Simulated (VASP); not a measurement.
The system is SnPd3 (Atokite).

```
CELL_PARAMETERS angstrom
3.96700 0.00000 0.00000
0.00000 3.96700 0.00000
0.00000 0.00000 3.96700
ATOMIC_POSITIONS crystal
Sn 0.00000 0.00000 0.00000
Pd 0.50000 0.50000 0.00000
Pd 0.00000 0.50000 0.50000
Pd 0.50000 0.00000 0.50000
```

Base run:

```yaml
Program: VASP 6.6.1
Functional: PBE
Potentials_or_basis: VASP PAW PBE potentials, release 64 (Sn_d, Pd)
Cutoff: 520 eV
k_mesh: 6 × 6 × 6
Occupations: fermi-dirac, width 0.1 eV
Spin: no spin polarisation
```

Its results: band gap on the k mesh none (metal or under the smearing width); pressure 9.4 GPa.

Question: The run is repeated on the same cell with these changes: k mesh from 6 × 6 × 6 to 3 × 3 × 3. What comes out?

Answer: Band gap on the k mesh none (metal or under the smearing width); pressure 10.6 GPa.

Caveats: some runs use coarse meshes.

Of two timed runs behind this (PBE single point; inputs of 4 atoms), the shorter took 8.9 s of wall time and the longer 27 s, on one MPI rank of Intel Xeon Platinum 8375C (Ice Lake). Launch command: `mpirun -np 1 vasp_std > vasp.out`. The hosts were shared, so the times are rough.
